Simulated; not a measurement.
NiPS3:

```
CELL_PARAMETERS angstrom
2.90977 -5.04202 0.00000
2.90977 5.04202 0.00000
-1.92633 0.00000 6.62143
ATOMIC_POSITIONS crystal
Ni 0.66687 0.33313 0.00000
Ni 0.33313 0.66687 0.00000
S 0.92371 0.57795 0.77077
S 0.42205 0.07629 0.22923
S 0.73048 0.73048 0.22935
S 0.26952 0.26952 0.77065
S 0.57795 0.92371 0.77077
S 0.07629 0.42205 0.22923
P 0.94479 0.94479 0.83512
P 0.05521 0.05521 0.16488
```

The cell is a database's computed one.

Base run:

```yaml
Program: an electronic-structure code
Functional: PBEsol
Potentials_or_basis: built-in PAW
Cutoff: "420 eV (not typed: the program's choice for these potentials)"
k_mesh: 6 × 6 × 4
Occupations: fermi-dirac, width 0.05 eV
Spin: no spin polarisation
```

Its results: band gap on the k mesh none (metal or under the smearing width); pressure -4.6 GPa; largest force 0.576 eV/Å.

The run is repeated on the same cell with these changes: spin from no spin polarisation to collinear spin, ferrimagnetic start. What comes out?

Band gap on the k mesh 0.62 eV, indirect (least direct gap 0.71 eV); pressure -3.4 GPa; net moment 0.00 μB per cell; site moments Ni +1.09, -1.09; S -0.00, +0.00; P -0.00 μB; largest force 0.345 eV/Å.

Caveats: this functional lacks dispersion, which binds the layers, so the pressure and a relaxed spacing across them are unreliable; the PAW data sets come from PBE, with cores solved anew for the run's functional, which leaves a small shift of forces and pressure.

A k mesh can miss the band edges.

Cost: of two timed runs behind this (PBEsol single point; inputs of 10 atoms), the shorter took 9.2 s of wall time and the longer 45 s, on 4 threads of Arm Neoverse V2. Launch command: `dft run input.yaml --threads 4 --pin off --max-ram 11264MiB --backend cpu --events-out ev --progress --plain --runs-dir out`. The hosts were shared, and the program was a development build.
